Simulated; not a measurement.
Here is a calculation.

Contents of input.yaml:

```yaml
crystal:
  lattice:
    - [3.95567125, 0.0, 0.0]
    - [0.0, 3.95567125, 0.0]
    - [0.0, 0.0, 3.95567125]
  atoms:
    - { symbol: Ti, position: [0.0, 0.0, 0.0] }
    - { symbol: Al, position: [0.0, 0.5, 0.5] }
    - { symbol: Al, position: [0.5, 0.0, 0.5] }
    - { symbol: Al, position: [0.5, 0.5, 0.0] }
kpoints:
  mp_grid: { grid: [7, 7, 7] }
  band_path:
    path:
      - [0.0, 0.0, 0.0]
      - [0.0, 0.5, 0.0]
      - [0.5, 0.5, 0.0]
      - [0.0, 0.0, 0.0]
      - [0.5, 0.5, 0.5]
      - [0.0, 0.5, 0.0]
    npoints: 12
scf:
  occupations: { method: fermi_dirac, width: 0.05 }
hamiltonian:
  xc: r2scan
  pseudopotentials: { kind: all_electron, lapw: { basis_error: 0.002 } }
output:
  forces: true
  stress: true
  eigenvalues: true
```

Potentials or basis: all-electron LAPW, scalar-relativistic.

Command:

```sh
$ dft run input.yaml --threads 2 --pin off --max-ram 8192MiB --backend cpu --events-out ev --progress --plain --runs-dir out
```

(1) Predict the band gap along the path.

(2) Predict the pressure.

## Answers

(1) none (metal or under the smearing width).

(2) 0.1 GPa.

The r2SCAN band structure behind this (4 atoms in its input) took 7.9 s of wall time on 2 threads of Arm Neoverse V2, with a peak memory of 0.35 GiB. The host was shared, so the time is rough. The program was a development build.
